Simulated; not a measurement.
The system is CsCaF3.

```
Cs Ca F
1.0
     4.52053    0.00000    0.00000
     0.00000    4.52053    0.00000
     0.00000    0.00000    4.52053
Cs Ca F
1 1 3
Direct
  0.00000 0.00000 0.00000
  0.50000 0.50000 0.50000
  0.50000 0.50000 0.00000
  0.50000 0.00000 0.50000
  0.00000 0.50000 0.50000
```

The cell comes from a database or a generator and needn't be the stable form of this composition.

Base run:

- Program: an electronic-structure code
- Functional: HSE06
- Potentials or basis: built-in PAW
- Cutoff: 420 eV
- Density cutoff: 1680 eV
- k mesh: 4 × 4 × 4
- Occupations: fixed
- Spin: no spin polarisation

Its results: band gap on the k mesh 9.22 eV, direct.

Question: The run is repeated on the same cell with these changes: functional from HSE06 to PBE0; level from hse06 to pbe0. What comes out?

Answer: Band gap on the k mesh 9.98 eV, direct.

Caveats: spin-orbit coupling is left out, which moves the levels of the heavy elements.

Not every run made on this cell is shown here.

Wall-clock times with 5 atoms in the input: PBE0 band structure, 14 s; HSE06 band structure, 16 s. They ran on one NVIDIA H100 GPU, with 2 threads of AMD EPYC 7R13 (Zen 3). The times give a sense of scale, and aren't a controlled comparison. The hosts were shared, and the program was a development build.
